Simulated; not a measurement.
NiH₂O₂: computed properties

The calculation used DFT PBE+D3(BJ), scalar-relativistic, plane waves, PAW.

Cutoff 420 eV; k points 12×12×6 on the computed 5-atom cell (Γ-centred); Gaussian smearing, width 0.02 eV; collinear spin from starting moments 1.76 0 0 0 0 μB.

The structure is relaxed at this level of theory with its symmetry kept.

```cif
data_structure
_symmetry_space_group_name_H-M 'P 1'
_symmetry_Int_Tables_number 1
_cell_length_a 3.1526
_cell_length_b 3.1526
_cell_length_c 4.4494
_cell_angle_alpha 90.000
_cell_angle_beta 90.000
_cell_angle_gamma 120.000
_cell_volume 38.30
loop_
_atom_site_label
_atom_site_type_symbol
_atom_site_fract_x
_atom_site_fract_y
_atom_site_fract_z
_atom_site_occupancy
Ni1 Ni 0.00000 0.00000 0.00000 1
H1 H 0.33333 0.66667 0.44285 1
H2 H 0.66667 0.33333 0.55715 1
O1 O 0.33333 0.66667 0.22409 1
O2 O 0.66667 0.33333 0.77591 1
```

| Quantity | Value |
| --- | --- |
| Space group | P-3m1 (No. 164) |
| Volume per atom | 7.66 Å³ |
| Kohn–Sham band gap | 1.17 eV |
| Löwdin character of the top 1 eV of the valence band | Ni 3d 80 %, O 2p 18 % |
| Löwdin character of the lowest 1 eV of the conduction band | Ni 3d 77 %, O 2p 18 % (semilocal functionals without a Hubbard U place empty 3d levels too low) |
| Bader charges (e) | Ni (1 in the cell) 1.22, H (2 in the cell) 0.55, O (2 in the cell) -1.16 |
| Total moment | 2.00 μB per cell |
| Site moments (μB; atoms counted from 1 over the whole cell) | Ni (atom 1) 1.60, O (atom 4) 0.08, O (atom 5) 0.08 |

The cell holds one magnetic atom, so it can only be ferromagnetic; an antiferromagnetic order may lie lower. An atom lies near a switch of its D3 coefficient C6 between reference coordination numbers, so the dispersion energy changes steeply there and can make or shift the minimum.

Only this magnetic start was tried.

Cost: 1 run of about 1.1 core-minutes, on Arm Neoverse V2 (shared hosts).